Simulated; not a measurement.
Al2Pd:

```xyz
3
Lattice="0.0000 2.9495 2.9495 2.9495 0.0000 2.9495 2.9495 2.9495 0.0000" Properties=species:S:1:pos:R:3 pbc="T T T"
Pd    0.0000    0.0000    0.0000
Al    4.4243    4.4243    4.4243
Al    1.4748    1.4748    1.4748
```

The cell comes from a database or a generator and needn't be the stable form of this composition.

Base run:

```yaml
Program: an electronic-structure code
Functional: PBEsol
Potentials_or_basis: all-electron LAPW, scalar-relativistic
Cutoff: 233 eV (chosen from the basis error)
Basis_error_allowed: 0.002 eV/atom
k_mesh: 8 × 8 × 8
Occupations: fermi-dirac, width 0.05 eV
Spin: no spin polarisation
```

Its results: pressure -0.7 GPa.

**Question.** After a change of settings the same cell gave: pressure 2.5 GPa. Which change was it?
A. basis error allowed from 0.002 eV/atom to 0.001 eV/atom
B. potentials or basis from all-electron LAPW, scalar-relativistic to all-electron LAPW, inner shells corrected to Dirac's equation
C. potentials or basis from all-electron LAPW, scalar-relativistic to all-electron LAPW, non-relativistic
D. potentials or basis from all-electron LAPW, scalar-relativistic to all-electron PAW datasets made for the crystal

**Answer.** C.

Caveats: relativity is left out, which matters for the heavier elements (some runs).

The runs don't all hold the same shells in valence.

Wall times with 3 atoms in the input: PBEsol single point, 6.9 s on 2 threads of Arm Neoverse V1; PBEsol band structure (4 runs), 6.5 to 7.5 s each on 2 threads of Arm Neoverse V2. Launch command: `dft run input.yaml --threads 2 --pin off --max-ram 8192MiB --backend cpu --events-out ev --progress --plain --runs-dir out`. This isn't a like-for-like benchmark. The hosts were shared with other jobs. The program was a development build.
